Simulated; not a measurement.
## Te2Au under several functionals and dispersion corrections (calculated)

Starting cell:

```
CELL_PARAMETERS angstrom
3.66876 -2.11211 -0.00274
3.66876 2.11211 -0.00274
-0.00748 0.00000 5.18130
ATOMIC_POSITIONS crystal
Te 0.68277 0.68277 0.70892
Te 0.31723 0.31723 0.29108
Au 0.00000 0.00000 0.00000
```

Plane waves and PAW, scalar-relativistic (no spin–orbit coupling), 6×6×6 k-mesh. No spin polarisation. In the setting of the table the starting cell (space group C2/m) has 4.233 × 4.233 × 5.181 Å, angles 90.1 / 90.1 / 59.9°. Each functional was followed to zero pressure with shape and atoms relaxed, then fitted over four more volumes within ±4 % of it.

Task: Order the functionals by equilibrium volume, smallest first.
A. PBEsol + D3(BJ)
B. PBE + D3(BJ)-ATM
C. PBE + D4

Result: A (24.30 Å³/atom), C (25.44 Å³/atom), B (25.59 Å³/atom).

Task: What are the cells and stiffnesses?

Result: 
```json
{"functional": "PBEsol + D3(BJ)", "V0 (Å³/atom)": "24.30", "cell": "4.125 × 4.125 × 4.940 Å, angles 89.9 / 89.9 / 60.2°", "B0 (GPa)": "88", "B′ from the pressures": "4.5", "gap on the mesh": "zero (metallic on this mesh)", "cutoff (eV)": "420"}
{"functional": "PBE + D3(BJ)-ATM", "V0 (Å³/atom)": "25.59", "cell": "4.194 × 4.194 × 5.054 Å, angles 90.1 / 90.1 / 59.9°", "B0 (GPa)": "75", "B′ from the pressures": "–", "gap on the mesh": "zero (metallic on this mesh)", "cutoff (eV)": "420"}
{"functional": "PBE + D4", "V0 (Å³/atom)": "25.44", "cell": "4.185 × 4.185 × 5.040 Å, angles 90.1 / 90.1 / 59.9°", "B0 (GPa)": "77", "B′ from the pressures": "–", "gap on the mesh": "zero (metallic on this mesh)", "cutoff (eV)": "420"}
```

The volumes span 5.3 %, from PBEsol + D3(BJ) to PBE + D3(BJ)-ATM, and the stiffness falls as the cell grows. B′ is left blank where a third-order fit to these five points leaves it in doubt. Of 5 runs of this kind 2 are left out: 2 are in doubt (a loose fit, a gap or moment that comes and goes along the fit, no cell at zero pressure, a state that may not be the lowest or a known fault).

Points behind the fit for PBEsol + D3(BJ):

| V (Å³/atom) | E − Emin (meV/atom) | P (GPa) |
| --- | --- | --- |
| 23.333 | 11.19 | 3.91 |
| 23.819 | 2.67 | 1.82 |
| 24.305 | 0.00 | -0.06 |
| 24.791 | 2.69 | -1.74 |
| 25.277 | 10.19 | -3.24 |

Time and hardware: 18 of the runs behind this (inputs of 3 atoms) needed 5.2 to 25 s of wall time each (median 11 s), on 4 threads of Arm Neoverse V1. Launch command: `dft run input.yaml --threads 4 --pin off --max-ram 8192MiB --backend cpu --events-out ev --progress --plain --runs-dir out`. The hosts were shared, and the program was a development build.
